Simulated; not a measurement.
The system is ThTe.

```
Th Te
1.0
     3.83800    0.00000    0.00000
     0.00000    3.83800    0.00000
     0.00000    0.00000    3.83800
Th Te
1 1
Direct
  0.50000 0.50000 0.50000
  0.00000 0.00000 0.00000
```

Base run:

* Program: an electronic-structure code
* Functional: PBE
* Potentials or basis: built-in PAW
* Cutoff: 420 eV (not typed: the program's choice for these potentials)
* k mesh: 7 × 7 × 7
* Occupations: gaussian, width 0.02 eV
* Spin: no spin polarisation

Its results: band gap on the k mesh none (metal or under the smearing width); pressure 1.2 GPa.

Task: The run is repeated on the same cell with these changes: functional from PBE to RPBE; occupations from gaussian, width 0.02 eV to gaussian, width 0.1 eV. What comes out?

Result: Band gap on the k mesh none (metal or under the smearing width); pressure 2.7 GPa.

Caveats: spin-orbit coupling is left out, which moves the levels of the heavy elements; the PAW data sets come from PBE, with cores solved anew for the run's functional, which leaves a small shift of forces and pressure (some runs).

Wall time of the runs with 2 atoms in the input: PBE single point, 0.66 s; RPBE single point, 0.75 s. They ran on 2 threads of Arm Neoverse V2. The times give a sense of scale, and aren't a controlled comparison. The hosts were shared, so the times are rough. The program was a development build.
